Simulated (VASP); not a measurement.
MnAu: single point with PBE

The system is MnAu.

```
Au Mn
1.0
     3.20776    0.00000    0.00000
     0.00000    3.20776    0.00000
     0.00000    0.00000    3.20776
Au Mn
1 1
Direct
  0.00000 0.00000 0.00000
  0.50000 0.50000 0.50000
```

The cell comes from a database or a generator and needn't be the stable form of this composition.

```
Program                : VASP 6.6.1
Task                   : single point
Functional             : PBE
Potentials or basis    : VASP PAW PBE potentials, release 64 (Au, Mn_pv)
Cutoff                 : 520 eV
k mesh                 : 8 × 8 × 8
Occupations            : fermi-dirac, width 0.05 eV
Spin                   : collinear spin, ferromagnetic start
Starting moments       : [0.0, 4.0] μB
Further INCAR settings : ALGO = Normal; EDIFF = 1e-07; NBANDS = 23
```

The pressure is 0.5 GPa. The band gap on the k mesh is none (metal or under the smearing width), the net moment is 4.06 μB per cell and the site moments are Au +0.05; Mn +3.87 μB. The valence electrons inside the program's atomic spheres are Au 9.73; Mn 11.41.

Levels at points of the mesh, in eV from the Fermi level:
Spin up:
```
           k point  band 11  band 12  band 13  band 14  band 15  band 16  band 17  band 18
(0.00, 0.00, 0.00)    -2.42    -1.52    -1.52    -1.52     6.19     6.19     6.19    11.47
(0.50, 0.00, 0.00)    -2.70    -2.70    -2.20    -2.20    -1.31    12.09    12.09    12.19
(0.50, 0.50, 0.00)    -1.96    -1.29    -1.29    -0.90    -0.90     2.44     5.03    12.81
(0.50, 0.50, 0.50)    -3.02    -1.93    -1.93     3.19     5.47     5.50     5.50     5.50
```
Spin down:
| k point | band 8 | band 9 | band 10 | band 11 | band 12 | band 13 |
| --- | --- | --- | --- | --- | --- | --- |
| (0.00, 0.00, 0.00) | -3.98 | -3.98 | 0.86 | 0.86 | 1.81 | 1.81 |
| (0.50, 0.00, 0.00) | -3.96 | -3.72 | -2.12 | 0.02 | 0.56 | 0.56 |
| (0.50, 0.50, 0.00) | -3.01 | -1.50 | -0.56 | -0.56 | 1.18 | 1.85 |
| (0.50, 0.50, 0.50) | -2.97 | -1.25 | -1.25 | -1.25 | 2.19 | 2.19 |

Wall time 27 s on 1 thread of Intel(R) Xeon(R) Platinum 8488C (Sapphire Rapids) (shared host), peak memory 0.17 GiB.

The run has no spin-orbit coupling, so splittings on Au are missing.
